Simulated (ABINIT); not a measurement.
AlAs:

```
As Al
1.0
     0.00000    2.83040    2.83040
     2.83040    0.00000    2.83040
     2.83040    2.83040    0.00000
As Al
1 1
Cartesian
  4.2456 4.2456 4.2456
  0.0000 0.0000 0.0000
```

Base run:

```yaml
Program: ABINIT 10.8.3 (patched build)
Functional: PBEsol
Potentials_or_basis: JTH PAW PBE v2.0 sp
Cutoff: 544 eV
k_mesh: 8 × 8 × 8
Occupations: fermi-dirac, width 0.05 eV
Spin: no spin polarisation
```

Its results: band gap on the k mesh 1.31 eV, indirect (least direct gap 1.97 eV); pressure 0.9 GPa.

Task: After a change of settings the same cell gave: band gap on the k mesh 1.82 eV, indirect (least direct gap 1.92 eV); pressure 1.8 GPa. Which change was it?
A. functional from PBEsol to AM05; potentials or basis from JTH PAW PBE v2.0 sp to JTH PAW PBE v2.0; valence electrons from 8 to 18
B. functional from PBEsol to rPW86PBE; potentials or basis from JTH PAW PBE v2.0 sp to JTH PAW PBE v2.0; valence electrons from 8 to 18
C. potentials or basis from JTH PAW PBE v2.0 sp to JTH PAW PBE v2.0; k mesh from 8 × 8 × 8 to 3 × 3 × 3; valence electrons from 8 to 18
D. functional from PBEsol to PBE; spin from no spin polarisation to spin-orbit coupling, no magnetisation

Result: C.

Caveats: some runs use coarse meshes; the PAW data sets were made with another functional, which shifts forces and pressure a little; this set keeps more shells in the core, which shifts pressures and gaps (some runs); an odd mesh through Γ misses points on the zone boundary, where band edges often lie (some runs).

Cost: 8 timed runs behind this (inputs of 2 atoms) needed 9.5 s to 3.9 min of wall time each (median 53 s), on one thread of Arm Neoverse V1. For example: PBEsol single point, 9.5 s; PBEsol band structure, 39 s; rPW86PBE band structure, 57 s; AM05 band structure, 61 s; PBE band structure with spin-orbit coupling, 2.7 min; PBE band structure, 3.9 min. Launch command: `abinit run.abi > log 2>&1`. Each time covers all that its run computed. The hosts were shared with other jobs, which can slow a run.
